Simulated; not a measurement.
## ThP, space group Fm-3m: a convergence test of the plane-wave cutoff, step by step

With the program through its Python package.

Run as a notebook:

In [1]:
```python
import dft as az
```

In [2]:
```python
crystal = (
    az.Lattice.from_parameters(4.11819, 4.11819, 4.11819, alpha=60.0, beta=60.0, gamma=60.0)
    .atom('Th', [0.5, 0.5, 0.5])
    .atom('P', [0.0, 0.0, 0.0])
)
```

In [3]:
```python
len(crystal.resolved().sites)
```
Out [3]:
```text
2
```

In [4]:
```python
base = (
    crystal.calculation()
    .kpoints(mesh=(8, 8, 8))
    .occupations('cold')
    .functional('pbesol')
)
```

In [5]:
```python
rows = []
for value in [250, 350, 450, 550]:
    summary = base.basis(value).run(threads=1).report
    rows.append((value, summary['free_energy_ev'] / len(summary['lattice']['sites']), summary['n_iterations'], summary['n_pw']))
```
```text
DeckWarning: basis.ecutwfc = 250 eV is below the records' recommended 420 eV, and the density's cutoff is lower with it unless basis.ecutrho_ratio is high enough to keep the records' density cutoff: compare with a run at a higher cutoff
DeckWarning: basis.ecutwfc = 350 eV is below the records' recommended 420 eV, and the density's cutoff is lower with it unless basis.ecutrho_ratio is high enough to keep the records' density cutoff: compare with a run at a higher cutoff
```

In [6]:
```python
print(' cutoff (eV)   F/atom (eV)    iterations   plane waves')
for row in rows:
    print(f'{str(row[0]):>12s}  {row[1]:12.5f}  {row[2]:12d}  {row[3]:12d}')
```
```text
 cutoff (eV)   F/atom (eV)    iterations   plane waves
         250   -6899.33566             6           459
         350   -6899.63777             5           725
         450   -6899.64414             5          1067
         550   -6899.64481             5          1459
```

In [7]:
```python
# differences from the last row
for row in rows[:-1]:
    shift = 1000 * (row[1] - rows[-1][1])
    print(f'{row[0]}: {shift:+.2f} meV/atom' + ('  (within 1 meV)' if abs(shift) < 1 else ''))
```
```text
250: +309.14 meV/atom
350: +7.03 meV/atom
450: +0.67 meV/atom  (within 1 meV)
```

From 450 eV on it stays within 1 meV an atom of the value at 550 eV; the first row (250 eV) is off by 309.1 meV and the last but one by 0.67 meV. The energy falls steadily, as expected when plane waves are added.

What to keep in mind:
- The mesh is modest for a metal, so energies can be off by several to tens of meV an atom and pressures by half a GPa or more; differences at equal mesh fare better.
- Spin-orbit coupling, which matters for elements this heavy, is left out.
- The structure is a deposited one; some such entries were measured under pressure or heat, so a shift against it needn't be the functional's error alone.
- Warnings are shown shortened and without file and line.
- Shifts are counted from the last row, which is itself no proven limit.
- The whole script took 3.4 s on 1 thread of Intel(R) Xeon(R) Processor @ 2.30GHz, on a shared host, peak memory 0.52 GiB.
